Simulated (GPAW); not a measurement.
Input of a GPAW 26.7.0 run:

Contents of run.py:

```python
from ase import Atoms
from ase.filters import FrechetCellFilter
from ase.io import write
from ase.optimize import BFGS
from gpaw import GPAW, PW, setup_paths

setup_paths.insert(0, '.')

atoms = Atoms(['Ru', 'Nb'],
              cell=[[3.184, 0.0, 0.0],
                    [0.0, 3.184, 0.0],
                    [0.0, 0.0, 3.184]],
              scaled_positions=[[0.5, 0.5, 0.5],
                                [0.0, 0.0, 0.0]],
              pbc=True)

calc = GPAW(mode=PW(600),
            xc='PBEsol',
            kpts={'size': (8, 8, 8), 'gamma': True},
            occupations={'name': 'fermi-dirac', 'width': 0.05},
            nbands=28,
            convergence={'density': 1e-05, 'forces': 0.0001},
            maxiter=150,
            txt='gpaw.txt')
atoms.calc = calc
opt = BFGS(FrechetCellFilter(atoms), trajectory='relax.traj', logfile='-')
done = opt.run(fmax=0.02, steps=60)
calc.write('gs.gpw')
write('result.traj', atoms)
print('Converged:', done)
print('Cell:', atoms.cell.cellpar().round(4))
print('Volume:', round(atoms.get_volume(), 4))
print(atoms.get_scaled_positions().round(5))
```

Potentials or basis: PAW data sets generated in the run's folder for this functional, pw.

Run with:

```console
$ gpaw-setup -f PBEsol Nb Ru
$ OMP_NUM_THREADS=1 python run.py
```

**Question.** Estimate the relaxed cell.

**Answer.** a = 3.137 Å, b = 3.137 Å, c = 3.137 Å, α = 90.00°, β = 90.00°, γ = 90.00°.

**Question.** What does it give for the space group after relaxing (to 0.05 Å)?

**Answer.** Pm-3m (No. 221).

**Question.** What does it give for the relaxed volume?

**Answer.** 15.43 Å³/atom.

**Question.** Estimate the band gap on the k mesh.

**Answer.** None (metal or under the smearing width).

Final structure:
```cif
data_structure
_symmetry_space_group_name_H-M 'P 1'
_symmetry_Int_Tables_number 1
_cell_length_a 3.1368
_cell_length_b 3.1368
_cell_length_c 3.1368
_cell_angle_alpha 90.000
_cell_angle_beta 90.000
_cell_angle_gamma 90.000
_cell_volume 30.86
loop_
_atom_site_label
_atom_site_type_symbol
_atom_site_fract_x
_atom_site_fract_y
_atom_site_fract_z
_atom_site_occupancy
Ru1 Ru 0.50000 0.50000 0.50000 1
Nb1 Nb 0.00000 0.00000 0.00000 1
```

Caveat: the real-space grid changes only in steps as the cell moves.

Time and hardware: the PBEsol cell relaxation behind this (2 atoms in its input) took 82 s (wall time) on one thread of Intel Xeon Platinum 8259CL (Skylake/Cascade Lake). The host was shared with other jobs.
